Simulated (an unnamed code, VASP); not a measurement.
## Cross-check of Si62As (As-vacancy pair (E centre) in Si) between VASP and the unnamed code

One calculation is typed for both programs; each brings its own data sets. How far apart do they land? Of the first pair: The structure shown is the start of the unnamed-code relaxation below; VASP solves that cell, so the two are compared at the walk's first step.

Main program and level: unnamed code; plane waves, with VASP 6.6.1 beside it; PBE.

### Step 1. The structure

The cell holds 63 atoms: 62 Si and 1 As. Its edges and angles: a = 10.943 Å, b = 10.943 Å, c = 10.943 Å, α = 90.0°, β = 90.0°, γ = 90.0°. It derives from Si (Si (Fd-3m)). Nearest the centre at fractional (0.312, 0.312, 0.312): As63 at 1.29 Å, Si4 at 2.89 Å, Si6 at 2.91 Å, Si5 at 2.98 Å, Si40 at 3.00 Å, Si47 at 3.01 Å, Si25 at 3.06 Å, Si19 at 3.94 Å. The cell carries charge −1.

### Step 2. The unnamed code: relaxation, PBE

The unnamed code runs on its default PAW (the set named soft_2) files.

The two programs are compared at the cell with which this relaxation starts, whose forces are those of its first step.

The input, input.yaml:

```yaml
relax:
  f_tol: 0.02
  max_steps: 80
  random_displacement: { amplitude: 0.12, seed: 110 }
crystal:
  lattice:
    - [10.94333757, 0.0, 0.0]
    - [0.0, 10.94333757, 0.0]
    - [0.0, 0.0, 10.94333757]
  atoms:
    - { symbol: Si, position: [0.0, 0.0, 0.25] }
    - { symbol: Si, position: [0.0, 0.25, 0.0] }
    - { symbol: Si, position: [0.25, 0.0, 0.0] }
    - { symbol: As, position: [0.25, 0.25, 0.25] }
    - { symbol: Si, position: [0.125, 0.125, 0.375] }
    - { symbol: Si, position: [0.125, 0.375, 0.125] }
    - { symbol: Si, position: [0.375, 0.125, 0.125] }
    - { symbol: Si, position: [0.0, 0.0, 0.75] }
    - { symbol: Si, position: [0.0, 0.25, 0.5] }
    - { symbol: Si, position: [0.25, 0.0, 0.5] }
    - { symbol: Si, position: [0.25, 0.25, 0.75] }
    - { symbol: Si, position: [0.125, 0.125, 0.875] }
    - { symbol: Si, position: [0.125, 0.375, 0.625] }
    - { symbol: Si, position: [0.375, 0.125, 0.625] }
    - { symbol: Si, position: [0.375, 0.375, 0.875] }
    - { symbol: Si, position: [0.0, 0.5, 0.25] }
    - { symbol: Si, position: [0.0, 0.75, 0.0] }
    - { symbol: Si, position: [0.25, 0.5, 0.0] }
    - { symbol: Si, position: [0.25, 0.75, 0.25] }
    - { symbol: Si, position: [0.125, 0.625, 0.375] }
    - { symbol: Si, position: [0.125, 0.875, 0.125] }
    - { symbol: Si, position: [0.375, 0.625, 0.125] }
    - { symbol: Si, position: [0.375, 0.875, 0.375] }
    - { symbol: Si, position: [0.0, 0.5, 0.75] }
    - { symbol: Si, position: [0.0, 0.75, 0.5] }
    - { symbol: Si, position: [0.25, 0.5, 0.5] }
    - { symbol: Si, position: [0.25, 0.75, 0.75] }
    - { symbol: Si, position: [0.125, 0.625, 0.875] }
    - { symbol: Si, position: [0.125, 0.875, 0.625] }
    - { symbol: Si, position: [0.375, 0.625, 0.625] }
    - { symbol: Si, position: [0.375, 0.875, 0.875] }
    - { symbol: Si, position: [0.5, 0.0, 0.25] }
    - { symbol: Si, position: [0.5, 0.25, 0.0] }
    - { symbol: Si, position: [0.75, 0.0, 0.0] }
    - { symbol: Si, position: [0.75, 0.25, 0.25] }
    - { symbol: Si, position: [0.625, 0.125, 0.375] }
    - { symbol: Si, position: [0.625, 0.375, 0.125] }
    - { symbol: Si, position: [0.875, 0.125, 0.125] }
    - { symbol: Si, position: [0.875, 0.375, 0.375] }
    - { symbol: Si, position: [0.5, 0.0, 0.75] }
    - { symbol: Si, position: [0.5, 0.25, 0.5] }
    - { symbol: Si, position: [0.75, 0.0, 0.5] }
    - { symbol: Si, position: [0.75, 0.25, 0.75] }
    - { symbol: Si, position: [0.625, 0.125, 0.875] }
    - { symbol: Si, position: [0.625, 0.375, 0.625] }
    - { symbol: Si, position: [0.875, 0.125, 0.625] }
    - { symbol: Si, position: [0.875, 0.375, 0.875] }
    - { symbol: Si, position: [0.5, 0.5, 0.25] }
    - { symbol: Si, position: [0.5, 0.75, 0.0] }
    - { symbol: Si, position: [0.75, 0.5, 0.0] }
    - { symbol: Si, position: [0.75, 0.75, 0.25] }
    - { symbol: Si, position: [0.625, 0.625, 0.375] }
    - { symbol: Si, position: [0.625, 0.875, 0.125] }
    - { symbol: Si, position: [0.875, 0.625, 0.125] }
    - { symbol: Si, position: [0.875, 0.875, 0.375] }
    - { symbol: Si, position: [0.5, 0.5, 0.75] }
    - { symbol: Si, position: [0.5, 0.75, 0.5] }
    - { symbol: Si, position: [0.75, 0.5, 0.5] }
    - { symbol: Si, position: [0.75, 0.75, 0.75] }
    - { symbol: Si, position: [0.625, 0.625, 0.875] }
    - { symbol: Si, position: [0.625, 0.875, 0.625] }
    - { symbol: Si, position: [0.875, 0.625, 0.625] }
    - { symbol: Si, position: [0.875, 0.875, 0.875] }
  host:
    repeats: [2, 2, 2]
    atoms:
      - { symbol: Si, position: [0.0, 0.0, 0.5] }
      - { symbol: Si, position: [0.0, 0.5, 0.0] }
      # ... 6 more atoms of the perfect host
total_charge: -1
basis:
  ecutwfc: 300
  xc_grid: 2
hamiltonian:
  xc: pbe
kpoints:
  mp_grid: { grid: [1, 1, 1], shift: [0.25, 0.25, 0.25] }
scf:
  occupations: { method: fermi_dirac, width: 0.01 }
  max_iter: 120
output:
  forces: true
  charged_corrections:
    epsilon: 12.99
    static_epsilon: 12.99
    defect_position: [0.3125, 0.3125, 0.3125]
checkpoint:
  write: "../relax1.run"
  compress: false
  write_wavefunctions: true
  write_every: 100000
```

Run with:

```
$ dft run input.yaml --threads 2 --pin off --max-ram 4710MiB --backend cpu --events-out ev --progress --plain --runs-dir out
```

Numbers of over 12 decimals in the logs are rounded to 6 here.

What it wrote:

```text
Warning: basis.ecutwfc = 300 eV is below the records' recommended 420 eV, and the density's cutoff is lower with it unless basis.ecutrho_ratio is high enough to keep the records' density cutoff: compare with a run at a higher cutoff
Engine: dft, aarch64-unknown-linux-gnu
Pseudopotentials: kind: paw
Pseudopotential: Si, paw, valence charge 4, recommended cutoff 420 eV (normal), Si.paw
Pseudopotential: As, paw, valence charge 15, recommended cutoff 420 eV (normal), As.paw
Functional definition: PBE
  parameter kappa = 0.804
  parameter beta = 0.066725
  exchange = pbe_x(kappa = kappa, mu = beta*pi^2/3)
  correlation = pbe_c(beta = beta)
Crystal: 63 atoms, lattice volume = 1310.537 Å³
Basis set: ecut = 300 eV, 15515 PW (Γ), exchange–correlation on 128×128×128 points (8 copies of the dense FFT grid, shifted against one another)
Bands: 195, of which v1, the nominal top of the filled ones, is band 132 counted from 1 (131 counted from 0)
Symmetry: 1 space group operations
k-points: 1
Non-local potential: Si, projectors of the file, l = 0: 2, l = 1: 2, l = 2: 2
Non-local potential: As, projectors of the file, l = 0: 2, l = 1: 2, l = 2: 3, l = 3: 1
PAW form: soft (Blöchl's): semilocal exchange-correlation on the pseudo side does not see the compensation charge
PAW one-centre angular grid: Si, 110 points (default); XC on 64 Gauss nodes
PAW one-centre angular grid: As, 590 points (default); XC on 64 Gauss nodes
Initial density: superposition of atomic densities (neutral atoms scaled as one to the charged cell's electrons: chi_scale 0, normalization atom), corrected by the library's trained network
Initial wavefunctions: pseudopotential atomic-orbital guess
Functional: x = pbe(κ = 0.804, μ = 0.219515), c = pbe(β = 0.066725)
SCF iter   1: F=—  HF=-44259.355827 eV  |F-HF|=—  |Δ(HF+E_count)|=         —  Δρ=3.80e-3  dr2=3.79e-1  ethr=1.77e-3  ⟨swp⟩=6.0  Hψ=894  notcnv=0  defer=37
preconditioner: auto → Resta (q_TF=auto, 2.089 Å⁻¹)  ε∞=5.5  [insulator: Δε(μ)=0.028 eV  Ē_g=7.708 eV  σ=0.010 eV  W_gap=0.60  n_scr=202 (ndim 8)  ℏωp=16.3 eV  f_vac=0.000  D(μ)=64.21/eV (n_scr^D=586)  ε∞_Penn≈5.5]
SCF iter   2: F=—  HF=-44259.318775 eV  |F-HF|=—  |Δ(HF+E_count)|=   3.71e-2  Δρ=2.10e-3  dr2=1.05e-1  ethr=1.44e-4  ⟨swp⟩=2.0  Hψ=364  notcnv=0  defer=54
SCF iter   3: F=—  HF=-44259.312798 eV  |F-HF|=—  |Δ(HF+E_count)|=   5.98e-3  Δρ=1.40e-3  dr2=7.21e-2  ethr=3.99e-5  ⟨swp⟩=2.0  Hψ=154  notcnv=0  defer=55
SCF iter   4: F=—  HF=-44259.310228 eV  |F-HF|=—  |Δ(HF+E_count)|=   2.57e-3  Δρ=3.27e-4  dr2=2.82e-3  ethr=2.73e-5  ⟨swp⟩=1.0  Hψ=140  notcnv=0  defer=55
SCF iter   5: F=—  HF=-44259.311959 eV  |F-HF|=—  |Δ(HF+E_count)|=   1.73e-3  Δρ=1.22e-4  dr2=5.19e-4  ethr=1.07e-6  ⟨swp⟩=2.0  Hψ=273  notcnv=0  defer=55
SCF iter   6: F=—  HF=-44259.312044 eV  |F-HF|=—  |Δ(HF+E_count)|=   8.48e-5  Δρ=6.28e-5  dr2=1.43e-4  ethr=1.97e-7  ⟨swp⟩=2.0  Hψ=147  notcnv=0  defer=55
SCF iter   7: F=—  HF=-44259.312057 eV  |F-HF|=—  |Δ(HF+E_count)|=   1.31e-5  Δρ=2.39e-5  dr2=1.66e-5  ethr=5.43e-8  ⟨swp⟩=2.0  Hψ=325  notcnv=0  defer=55
SCF iter   8: F=-44259.312060 eV  HF=-44259.312063 eV  |F-HF|=2.75e-6  |Δ(HF+E_count)|=   5.59e-6  Δρ=8.74e-6  dr2=4.42e-6  ethr=3.79e-9  ⟨swp⟩=4.0  Hψ=465  notcnv=0
SCF 1 converged in 8 iterations: F = -44259.312060 eV  dr2 = 4.42e-6
  greatest PAW one-centre occupation: 0.999 electrons in one spin orbital (limit 2), on the As atom at site 3 (counted from 0), in its partial waves of l = 2
relax step   1: F+E_penalty+E_count = -44259.31205997 eV  Δ(F+E_penalty+E_count) = +0.000e0 eV  max|allowed force component| = 2.882e0 eV/Å  Δτ_max = 0.0000 Å  (8 SCF iters, dr2 threshold 1.00e-5 eV, accepted)
Initial density: handed on by an earlier stage of this run
Initial wavefunctions: those handed on with the density
iter 1 solved again at ethr=5.49e-4 eV; its pass at ethr=3.10e-3 eV (dr2=1.45e0 eV) is discarded
SCF iter   1: F=—  HF=-44265.452322 eV  |F-HF|=—  |Δ(HF+E_count)|=         —  Δρ=7.81e-3  dr2=1.45e0  ethr=5.49e-4  ⟨swp⟩=1.0  Hψ=920  notcnv=0  defer=43
preconditioner: auto → Resta (q_TF=auto, 2.089 Å⁻¹)  ε∞=5.5  [insulator: Δε(μ)=0.054 eV  Ē_g=7.734 eV  σ=0.010 eV  W_gap=0.87  n_scr=202 (ndim 8)  ℏωp=16.3 eV  f_vac=0.000  D(μ)=23.75/eV (n_scr^D=122)  ε∞_Penn≈5.5]
SCF iter   2: F=—  HF=-44265.302186 eV  |F-HF|=—  |Δ(HF+E_count)|=   1.50e-1  Δρ=5.02e-3  dr2=6.86e-1  ethr=5.48e-4  ⟨swp⟩=2.0  Hψ=141  notcnv=0  defer=43
SCF iter   3: F=—  HF=-44265.275616 eV  |F-HF|=—  |Δ(HF+E_count)|=   2.66e-2  Δρ=3.59e-3  dr2=5.18e-1  ethr=2.60e-4  ⟨swp⟩=2.0  Hψ=153  notcnv=0  defer=55
SCF iter   4: F=—  HF=-44265.254472 eV  |F-HF|=—  |Δ(HF+E_count)|=   2.11e-2  Δρ=5.08e-4  dr2=4.97e-3  ethr=1.96e-4  ⟨swp⟩=1.0  Hψ=140  notcnv=0  defer=55
SCF iter   5: F=—  HF=-44265.250895 eV  |F-HF|=—  |Δ(HF+E_count)|=   3.58e-3  Δρ=3.49e-4  dr2=5.99e-3  ethr=1.88e-6  ⟨swp⟩=2.0  Hψ=301  notcnv=0  defer=55
[...]
atom  46  Si     0.00084776    -0.00409808     0.00136810
  atom  47  Si    -0.00241561     0.00339373     0.00268681
  atom  48  Si     0.00355879    -0.00231205     0.00374997
  atom  49  Si     0.00177085     0.00007573     0.00052027
  atom  50  Si    -0.00084988    -0.00007812     0.00045455
  atom  51  Si    -0.00017267     0.00226343    -0.00155178
  atom  52  Si     0.00339121     0.00197686    -0.00050975
  atom  53  Si     0.00277427    -0.00081800     0.00103176
  atom  54  Si     0.00117698     0.00157463     0.00198522
  atom  55  Si     0.00192803    -0.00227808    -0.00389857
  atom  56  Si     0.00140009     0.00229593     0.00150697
  atom  57  Si     0.00330940     0.00190141    -0.00072647
  atom  58  Si     0.00047835    -0.00077880    -0.00030582
  atom  59  Si     0.00091610     0.00145939     0.00043535
  atom  60  Si     0.00202270     0.00064094    -0.00028670
  atom  61  Si     0.00244307    -0.00078473     0.00046348
  atom  62  Si    -0.00184159     0.00330923     0.00151296
  atom  63  Si     0.00013519    -0.00093890     0.00067563
  max |Σ_I F_I| component: 1.94e-5 eV/Å
--- Charged-cell corrections in eV (Makov–Payne, q = -1.000 e, ε = 12.990) ---
  F (periodic)     = -44266.231132  (uncorrected; the corrections below are reported, never added to it)
  E_corr1          = +0.143704  (monopole, q²α_M/2εL)
  F Makov-Payne    = -44266.087428  (F + E_corr1; no measured alignment; for a localised charge, not one spread in a band: unchecked)
  no potential alignment in this run, which stands beside a crystal: run the host's input off dft write-host-input, and read the two finished runs by dft place-levels (neither reads a slab, a wire or a sheet, whose cell leaves a vacuum)
--- Band table (eV) ---
  k-point 0: bands = [... 128 lower, 5.2360, 5.4972, 5.5116, 6.2849, 6.5334, 6.8282, 6.9027, 6.9259, ... 59 higher]
--- Relaxed structure (26 steps of the walk, 23 accepted, 0 SCFs on fresh bases) ---
  F+E_penalty+E_count = -44266.23113188 eV   max|allowed force component| = 7.340e-3 eV/Å
  atoms:
    - { symbol: Si, position: [-0.000455976, 0.00182173, 0.249236] }
    - { symbol: Si, position: [0.000911286, 0.249534, 2.540340829304082e-5] }
    - { symbol: Si, position: [0.250120, 0.00183766, -0.00142959] }
    - { symbol: As, position: [0.270168, 0.266167, 0.269255] }
    - { symbol: Si, position: [0.128964, 0.125755, 0.371910] }
    - { symbol: Si, position: [0.127398, 0.370305, 0.126441] }
    - { symbol: Si, position: [0.372809, 0.125778, 0.127985] }
    - { symbol: Si, position: [0.00162139, -0.00056488, 0.749144] }
    - { symbol: Si, position: [0.00451434, 0.251040, 0.497611] }
    - { symbol: Si, position: [0.252599, 0.0016945, 0.500686] }
    - { symbol: Si, position: [0.254740, 0.249531, 0.745196] }
    - { symbol: Si, position: [0.126548, 0.127138, 0.871847] }
    - { symbol: Si, position: [0.141988, 0.376530, 0.609595] }
    - { symbol: Si, position: [0.383315, 0.124384, 0.623599] }
    - { symbol: Si, position: [0.375796, 0.375347, 0.874688] }
    - { symbol: Si, position: [0.00226589, 0.498557, 0.249035] }
    - { symbol: Si, position: [-0.00015886, 0.748208, -0.00111973] }
    - { symbol: Si, position: [0.249936, 0.498584, 0.00131722] }
    - { symbol: Si, position: [0.247760, 0.755595, 0.246854] }
    - { symbol: Si, position: [0.130748, 0.624262, 0.371962] }
    - { symbol: Si, position: [0.122673, 0.878419, 0.121714] }
    - { symbol: Si, position: [0.372789, 0.624506, 0.129566] }
    - { symbol: Si, position: [0.376131, 0.875685, 0.375258] }
    - { symbol: Si, position: [0.00674087, 0.497173, 0.744114] }
    - { symbol: Si, position: [0.00292158, 0.746277, 0.499870] }
[...]
- { symbol: Si, position: [0.501867, 0.496667, 0.746596] }
    - { symbol: Si, position: [0.503196, 0.753350, 0.502303] }
    - { symbol: Si, position: [0.747437, 0.496708, 0.500911] }
    - { symbol: Si, position: [0.752095, 0.746528, 0.751110] }
    - { symbol: Si, position: [0.624783, 0.621319, 0.875425] }
    - { symbol: Si, position: [0.629168, 0.875750, 0.628255] }
    - { symbol: Si, position: [0.876390, 0.621272, 0.623798] }
    - { symbol: Si, position: [0.875769, 0.874503, 0.874825] }
```

Elapsed: 3.7 min, on 2 threads of Arm Neoverse V2, shared host; peak memory 1.1 GiB.

(Part 1 of 4 ends here.)

[Lines on the potential files, build, host, timing and source positions are cut from VASP's logs without a mark.]

[Logs are printed without paths, hosts, clocks, repeated set-up lines and the standing remarks that a program may print on its own settings, such as how far it seeks lower states.]

[Hosts, paths, dates, database ids (printed as entryN), source tags and the programs' standing remarks are cut or masked in the printed files.]

[VASP runs that did not converge can be left out without a line of their own.]
